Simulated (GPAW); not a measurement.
C:

```
C
1.0
     2.52210    0.00000    0.00000
    -1.26105    2.18420    0.00000
     0.00000    0.00000    8.23710
C
8
Direct
  0.66667 0.33333 0.84375
  0.33333 0.66667 0.34375
  0.66667 0.33333 0.65625
  0.33333 0.66667 0.15625
  0.00000 0.00000 0.90625
  0.00000 0.00000 0.40625
  0.00000 0.00000 0.59375
  0.00000 0.00000 0.09375
```

This is a hexagonal form of diamond, not graphite.

| Quantity | Value |
| --- | --- |
| Program | GPAW 26.7.0 |
| Task | relaxation of cell and atoms |
| Functional | LDA |
| Potentials or basis | the program's PAW data sets (release 1.2.1) made for this functional |
| Cutoff | 800 eV |
| Basis | pw |
| k mesh | 7 × 7 × 2 |
| Occupations | fermi-dirac, width 0.05 eV |
| Spin | no spin polarisation |

At the start: pressure -12.9 GPa; volume 5.67 Å³/atom.

Task: Where does the relaxation end?

Result: Over 7 steps the energy falls by 8.4 meV/atom and the volume is 5.51 Å³/atom (-2.9 %); space group P6_3/mmc (No. 194, to 0.05 Å).

Step by step:
```csv
step,energy change (eV),largest force (eV/Å),pressure (GPa),volume (Å³)
1,0.0000,0.3295,-12.93,45.38
2,-0.0177,0.0975,-11.93,45.27
3,-0.0374,0.2091,-8.98,44.96
4,-0.0508,0.2954,-5.73,44.64
5,-0.0639,0.2274,-0.84,44.16
6,-0.0665,0.0667,0.42,44.03
7,-0.0669,0.0039,0.24,44.05
```

Final structure:
```
C
1.0
     2.48926    0.00000    0.00000
    -1.24463    2.15577    0.00000
     0.00000    0.00000    8.20826
C
8
Direct
  0.66667 0.33333 0.84447
  0.33333 0.66667 0.34447
  0.66667 0.33333 0.65553
  0.33333 0.66667 0.15553
  0.00000 0.00000 0.90707
  0.00000 0.00000 0.40707
  0.00000 0.00000 0.59293
  0.00000 0.00000 0.09293
```

Caveat: the k mesh is coarse; the real-space grid changes only in steps as the cell moves.

Timing: the LDA cell relaxation behind this (8 atoms in its input) took 59 s on one thread of AMD EPYC 9R45 (Zen 5). The host was shared, so the time is rough.
